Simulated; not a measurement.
# MnAu: the effect of target pressure

Crystal: MnAu.

```
CELL_PARAMETERS angstrom
3.18872 0.00000 0.00000
0.00000 3.18872 0.00000
0.00000 0.00000 3.30986
ATOMIC_POSITIONS crystal
Au 0.00000 0.00000 0.00000
Mn 0.50000 0.50000 0.50000
```

The cell comes from a database or a generator and needn't be the stable form of this composition.

Alike in all runs:

```yaml
Program: an electronic-structure code
Task: relaxation of cell and atoms
Functional: PBEsol
Potentials_or_basis: all-electron LAPW, scalar-relativistic
Basis_error_allowed: 0.001 eV/atom
k_mesh: 8 × 8 × 8
Occupations: fermi-dirac, width 0.05 eV
Spin: collinear spin, ferromagnetic start
Starting_moments: "[0.0, 4.0] μB"
```

Each run relaxes the cell or the atoms first.

Task: One run gave: relaxed volume 14.71 Å³/atom; moment 3.84 μB. Which target pressure did it use?
A. 20 GPa
B. 0 GPa
C. 10 GPa
D. 30 GPa
E. 5 GPa

Result: C.

```tsv
target pressure	relaxed volume (Å³/atom)	moment (μB)
0 GPa	15.63	3.92
5 GPa	15.12	3.86
10 GPa	14.71	3.84
20 GPa	14.04	3.78
30 GPa	13.51	3.73
```

Caveats: the volume moved by over 15 % (some runs).

Time and hardware: 5 timed runs behind this (PBEsol cell relaxation; inputs of 2 atoms) took 2.7 to 4.5 min of wall time each (median 2.9 min), on 2 threads of AMD EPYC 7R43 (Zen 3). The hosts were shared, so the times are rough. The program was a development build.
